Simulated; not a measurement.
**BaCd: the crystal squeezed far**

How does BaCd answer strong compression, and how long do frozen cores keep up with all electrons? The runs shown use LAPW and crystal datasets. Companion runs by PAW are cited. Its runs: the reference run (LAPW); volume scaled by 1 (crystal datasets); volume scaled by 0.8 (LAPW); volume scaled by 0.65 (LAPW); volume scaled by 0.45 (LAPW and crystal datasets).

Program: an electronic-structure code. Level of theory: DFT PBE, with the methods named in each step. These are calculated values, not measurements.

## Step 1: Starting point

Symmetry: Pm-3m, No. 221, cubic system. The conventional cell has a = 4.252 Å, b = 4.252 Å, c = 4.252 Å, α = 90.00°, β = 90.00°, γ = 90.00°. Ba (site symmetry m-3m) is surrounded by 8 Cd at 3.68 Å. Cd (site symmetry m-3m) is surrounded by 8 Ba at 3.68 Å.

Structure file:

```
Ba Cd
1.0
     4.25197    0.00000    0.00000
     0.00000    4.25197    0.00000
     0.00000    0.00000    4.25197
Ba Cd
1 1
Direct
  0.00000 0.00000 0.00000
  0.50000 0.50000 0.50000
```

Whether this phase is the stable one at these pressures isn't tested.

Atoms are numbered in the order of the input: Ba1, Cd2.

## Step 2: The reference volume, LAPW

Input file input.yaml:

```yaml
crystal:
  lattice:
    - [4.2519734, 0.0, 0.0]
    - [0.0, 4.2519734, 0.0]
    - [0.0, 0.0, 4.2519734]
  atoms:
    - { symbol: Ba, position: [0.0, 0.0, 0.0] }
    - { symbol: Cd, position: [0.5, 0.5, 0.5] }
kpoints:
  mp_grid: { grid: [9, 9, 9] }
  band_path:
    path:
      - [0.0, 0.0, 0.0]
      - [0.0, 0.5, 0.0]
      - [0.5, 0.5, 0.0]
      - [0.0, 0.0, 0.0]
      - [0.5, 0.5, 0.5]
      - [0.0, 0.5, 0.0]
      - [0.5, 0.5, 0.5]
      - [0.5, 0.5, 0.0]
    npoints: 14
scf:
  occupations: { method: fermi_dirac, width: 0.05 }
hamiltonian:
  xc: pbe
  pseudopotentials: { kind: all_electron, lapw: { basis_error: 0.001 } }
output:
  forces: true
  stress: true
  eigenvalues: true
  populations: true
```

On the command line:

```sh
> dft run input.yaml --threads 1 --pin off --max-ram 2048MiB --backend cpu --events-out ev --progress --plain --runs-dir out
```

## Step 3: Volume scaled by 1, crystal datasets

Input file input.yaml:

```yaml
crystal:
  lattice:
    - [4.2519734, 0.0, 0.0]
    - [0.0, 4.2519734, 0.0]
    - [0.0, 0.0, 4.2519734]
  atoms:
    - { symbol: Ba, position: [0.0, 0.0, 0.0] }
    - { symbol: Cd, position: [0.5, 0.5, 0.5] }
kpoints:
  mp_grid: { grid: [9, 9, 9] }
scf:
  occupations: { method: fermi_dirac, width: 0.05 }
hamiltonian:
  xc: pbe
  pseudopotentials: { kind: all_electron, datasets: crystal }
output:
  forces: true
  stress: true
  eigenvalues: true
  efg: { contact_densities: true }
```

## Step 4: Volume scaled by 0.8, LAPW

Input file input.yaml:

```yaml
crystal:
  lattice:
    - [3.9471824508, 0.0, 0.0]
    - [0.0, 3.9471824508, 0.0]
    - [0.0, 0.0, 3.9471824508]
  atoms:
    - { symbol: Ba, position: [0.0, 0.0, 0.0] }
    - { symbol: Cd, position: [0.5, 0.5, 0.5] }
kpoints:
  mp_grid: { grid: [9, 9, 9] }
  band_path:
    path:
      - [0.0, 0.0, 0.0]
      - [0.0, 0.5, 0.0]
      - [0.5, 0.5, 0.0]
      - [0.0, 0.0, 0.0]
      - [0.5, 0.5, 0.5]
      - [0.0, 0.5, 0.0]
      - [0.5, 0.5, 0.5]
      - [0.5, 0.5, 0.0]
    npoints: 6
scf:
  occupations: { method: fermi_dirac, width: 0.05 }
hamiltonian:
  xc: pbe
  pseudopotentials: { kind: all_electron, lapw: { basis_error: 0.001 } }
output:
  forces: true
  stress: true
  eigenvalues: true
  populations: true
```

## Step 5: Volume scaled by 0.65, LAPW

input.yaml, as its differences from that of step 4:

```diff
@@ -2,5 +2,5 @@
   lattice:
-    - [3.9471824508, 0.0, 0.0]
-    - [0.0, 3.9471824508, 0.0]
-    - [0.0, 0.0, 3.9471824508]
+    - [3.683225634, 0.0, 0.0]
+    - [0.0, 3.683225634, 0.0]
+    - [0.0, 0.0, 3.683225634]
   atoms:
```

## Step 6: Volume scaled by 0.45, LAPW

input.yaml, as its differences from that of step 5:

```diff
@@ -2,5 +2,5 @@
   lattice:
-    - [3.683225634, 0.0, 0.0]
-    - [0.0, 3.683225634, 0.0]
-    - [0.0, 0.0, 3.683225634]
+    - [3.2583273227, 0.0, 0.0]
+    - [0.0, 3.2583273227, 0.0]
+    - [0.0, 0.0, 3.2583273227]
   atoms:
```

## Step 7: Volume scaled by 0.45, crystal datasets

Input file input.yaml:

```yaml
crystal:
  lattice:
    - [3.2583273227, 0.0, 0.0]
    - [0.0, 3.2583273227, 0.0]
    - [0.0, 0.0, 3.2583273227]
  atoms:
    - { symbol: Ba, position: [0.0, 0.0, 0.0] }
    - { symbol: Cd, position: [0.5, 0.5, 0.5] }
kpoints:
  mp_grid: { grid: [9, 9, 9] }
scf:
  occupations: { method: fermi_dirac, width: 0.05 }
hamiltonian:
  xc: pbe
  pseudopotentials: { kind: all_electron, datasets: crystal }
output:
  forces: true
  stress: true
  eigenvalues: true
  efg: { contact_densities: true }
```

(Steps that only read results are left out.)

What does the calculation give? Wanted: LAPW pressure at 0.45 of the volume; PAW pressure at 0.45 of the volume; crystal datasets pressure at 0.45 of the volume; fitted bulk modulus at zero pressure.

As calculated:

| quantity | value |
| --- | --- |
| LAPW pressure at 0.45 of the volume | 91.7 GPa |
| PAW pressure at 0.45 of the volume | 91.8 GPa |
| crystal datasets pressure at 0.45 of the volume | 91.7 GPa |
| fitted bulk modulus at zero pressure (LAPW) | 21.1 GPa |
| its pressure derivative | 4.17 |

What this shows: At 0.45 of the starting volume LAPW gives 92 GPa. One third-order Birch-Murnaghan curve follows these points (B₀ = 21.1 GPa, B′ = 4.17, misfit at most 0.05 GPa). A fit over so wide a range leans to the high pressures, so B₀ can be off by several per cent. Where LAPW's pressure is over 3 GPa, PAW's departs from it by at most 0.1 %, at 0.8 of the volume. The ions are at rest, and the electrons smeared by 0.05 eV. Spin-orbit coupling is left out, though the cell holds Ba; in elements this heavy it can shift bands and gaps by tenths of an eV.

Run times: 14 timed runs behind this (inputs of 2 atoms) took 2.5 to 18 s of wall time each (median 6.9 s), on one thread of Intel Xeon Platinum 8259CL (Skylake/Cascade Lake). The hosts were shared, so the times are rough. The program was a development build.
